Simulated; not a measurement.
Crystal: LaGaO3.

```
La Ga O
1.0
     3.91346    0.00000    0.00000
     0.00000    3.91346    0.00000
     0.00000    0.00000    3.91346
La Ga O
1 1 3
Direct
  0.50000 0.50000 0.50000
  0.00000 0.00000 0.00000
  0.50000 0.00000 0.00000
  0.00000 0.00000 0.50000
  0.00000 0.50000 0.00000
```

The cell comes from a database or a generator and needn't be the stable form of this composition.

* Program: an electronic-structure code
* Task: single point
* Functional: PBE
* Potentials or basis: built-in PAW
* Cutoff: 420 eV (not typed: the program's choice for these potentials)
* k mesh: 7 × 7 × 7
* Occupations: fermi-dirac, width 0.05 eV
* Spin: no spin polarisation

On this cell: pressure 0.1 GPa; largest force zero by symmetry; band gap on the k mesh 3.43 eV, indirect (least direct gap 3.62 eV).

The same run follows on a disturbed copy (atoms moved at random, drawn with an rms of 0.05 Å):

```
La Ga O
1.0
     3.91346    0.00000    0.00000
     0.00000    3.91346    0.00000
     0.00000    0.00000    3.91346
La Ga O
1 1 3
Direct
  0.50649 0.50496 0.50316
  0.00176 0.00611 0.00260
  0.48973 0.00427 0.00053
  0.99497 0.99375 0.49393
  0.00105 0.50069 0.99862
```

**Question.** What does the disturbed cell give?

**Answer.** The energy moves by +5.8 meV/atom; pressure 0.4 GPa; largest force 0.843 eV/Å; band gap on the k mesh 3.43 eV, indirect (least direct gap 3.62 eV).

Forces on the atoms (eV/Å):
```
La  -0.046  0.053 -0.009
Ga  -0.446 -0.245 -0.351
O    0.835 -0.030 -0.113
O   -0.152  0.037  0.574
O   -0.191  0.185 -0.100
```

Stress tensor (GPa, compression positive):
```
 0.66 -0.01 -0.04
-0.01  0.31 -0.03
-0.04 -0.03  0.33
```

Caveats: odd divisions of the mesh miss points on the zone boundary, where band edges often lie, so the gap on the mesh can be too wide; spin-orbit coupling is left out, which moves the levels of the heavy elements.

A k mesh can miss the band edges.

Run times: of two timed runs behind this (PBE single point; inputs of 5 atoms), the shorter took 1.7 s of wall time and the longer 21 s, on 2 threads of Arm Neoverse V1. Launch command: `dft run input.yaml --threads 2 --pin off --max-ram 5120MiB --backend cpu --events-out ev --progress --plain --runs-dir out`. The hosts were shared, so the times are rough. The program was a development build.
